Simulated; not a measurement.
CuCl2:

```xyz
3
Lattice="-2.2549 2.2549 6.8599 2.2549 -2.2549 6.8599 2.2549 2.2549 -6.8599" Properties=species:S:1:pos:R:3 pbc="T T T"
Cu    0.0000    0.0000    0.0000
Cl    2.2549    0.0000    0.0000
Cl    0.0000    2.2549    0.0000
```

Measurements of this composition are mostly on another form, of space group No. 12.

```yaml
Program: an electronic-structure code
Task: single point
Functional: PBE
Potentials_or_basis: all-electron LAPW, scalar-relativistic
Cutoff: 310 eV (chosen from the basis error)
Basis_error_allowed: 0.001 eV/atom
k_mesh: 8 × 8 × 8
Occupations: fermi-dirac, width 0.05 eV
Spin: no spin polarisation
```

On this cell: pressure 0.3 GPa; largest force under 0.003 eV/Å; band gap on the k mesh none (metal or under the smearing width).

The same run follows on a disturbed copy (atoms moved at random, drawn with an rms of 0.05 Å):

```xyz
3
Lattice="-2.2549 2.2549 6.8599 2.2549 -2.2549 6.8599 2.2549 2.2549 -6.8599" Properties=species:S:1:pos:R:3 pbc="T T T"
Cu   -0.0136   -0.0236    0.0542
Cl    2.3020   -0.0012   -0.0169
Cl    0.0237    2.2391   -0.0210
```

**Question.** What changes?

**Answer.** The energy (extrapolated to zero smearing) moves by +4.9 meV/atom; pressure 0.4 GPa; largest force 0.558 eV/Å; band gap on the k mesh none (metal or under the smearing width).

Forces on the atoms (eV/Å):
```
Cu   0.483  0.043  0.036
Cl  -0.558 -0.003 -0.019
Cl   0.075 -0.040 -0.017
```

Stress tensor (GPa, compression positive):
```
 0.65 -0.01  0.04
-0.01  0.42  0.00
 0.04  0.00 -0.01
```

Caveats: an odd number of electrons without spin polarisation forces a metal; a magnetic or distorted state may lie lower; the run has no spin polarisation; semilocal functionals often make such compounds metallic where correlation or magnetic order opens a gap, which also shifts bond lengths.

Run times: of two timed runs behind this (PBE single point; inputs of 3 atoms), the shorter took 37 s of wall time and the longer 6.4 min, on 2 threads of Arm Neoverse V1. Launch command: `dft run input.yaml --threads 2 --pin off --max-ram 6144MiB --backend cpu --events-out ev --progress --plain --runs-dir out`. The hosts were shared, and the program was a development build.
